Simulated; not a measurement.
## ScCuO2: reading a single point

```yaml
crystal:
  lattice:
    - [3.22184, 0.00000, 0.00000]
    - [-1.61092, 2.79020, 0.00000]
    - [0.00000, 0.00000, 11.38387]
  atoms:
    - { symbol: Cu, position: [0.33330, 0.66670, 0.25000] }
    - { symbol: Cu, position: [0.66660, 0.33330, 0.75000] }
    - { symbol: Sc, position: [0.00000, 0.00000, 0.00000] }
    - { symbol: Sc, position: [0.00000, 0.00000, 0.50000] }
    - { symbol: O, position: [0.33330, 0.66670, 0.08976] }
    - { symbol: O, position: [0.66660, 0.33330, 0.58976] }
    - { symbol: O, position: [0.33330, 0.66670, 0.41024] }
    - { symbol: O, position: [0.66670, 0.33340, 0.91024] }
```

Method: PBE, no spin polarisation; PAW, plane waves to 420 eV, 9×9×3 Γ-centred mesh, gaussian occupations (width 0.2492 eV), atoms fixed.

Task: Describe some of the short contacts.

Result: Cu–O at 1.82 Å: least valence density 0.86 e/Å³ and ELF 0.24 there. Sc–O at 2.12 Å: least valence density 0.48 e/Å³ and ELF 0.16 there. These are pseudo-fields; inside the PAW spheres they differ from the all-electron ones.

Task: What is the band gap?

Result: The gap is 2.34 eV, direct at the points sampled. A semilocal functional usually gives too small a gap.

Task: What does the stress say?

Result: The pressure is 2.5 GPa (compression positive), so with the atoms held at these fractions the cell would first expand. The principal stresses 2.1, 2.1, 3.3 GPa differ, so its shape would change too.

Task: Is it stable against the elements?

Result: -2.36 eV an atom against the elements' usual phases (free molecules for gases, crystals otherwise, with no correction for O₂ or N₂), so it is bound against them; other compounds may still compete. Relaxing would lower it.

Task: What is the character of the valence top and the conduction bottom?

Result: Within 0.7 eV of the edges, the states project mainly on Cu d (76 %) and O p (17 %) below the gap and on Sc d (53 %) and Cu s (14 %) above it.

Origin: a database entry at a rescaled volume. Caveats: wide smearing.

The run behind this (8 atoms in its input) took 51 s (wall time) on one thread (processor not recorded). The command was `dft run input.yaml --threads 1 --pin off --max-ram 2560MiB --backend cpu --events-out ev --progress --plain --runs-dir out`. The program was a development build.
